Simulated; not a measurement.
# Lattice vibrations of TaRu at Γ

These are results of DFT PBE, scalar-relativistic, plane waves, PAW, not measurements. Cutoff 420 eV, 20×20×14 k-points (Γ-centred), Fermi-Dirac smearing of 0.15 eV. No spin polarisation. Phonons by linear response, acoustic sum rule imposed.

Relaxed structure:
```
CELL_PARAMETERS angstrom
2.16438 -2.16437 0.00000
2.16438 2.16437 0.00000
0.00000 0.00000 3.41742
ATOMIC_POSITIONS crystal
Ta 0.50000 0.50000 0.50000
Ru 0.00000 0.00000 0.00000
```

It was relaxed at this level from a Materials Project cell. In a metal, frequencies depend on the k mesh and the smearing, soft modes most. Spin–orbit coupling is left out, which matters for heavy elements.

Optical modes at Γ:
| frequency (cm⁻¹) | degeneracy |
| --- | --- |
| 144 | 1 |
| 145 | 2 |

All 3 optical modes at Γ are real: no displacement of atoms at fixed cell lowers the energy to second order. Strains and modes at other wave vectors aren't tested by this run.

The PBE phonon run behind this took 3.8 min of wall time on one thread of Intel Xeon at 2.7 GHz, with a peak memory of 1.6 GiB. The host was shared, and the program was a development build.
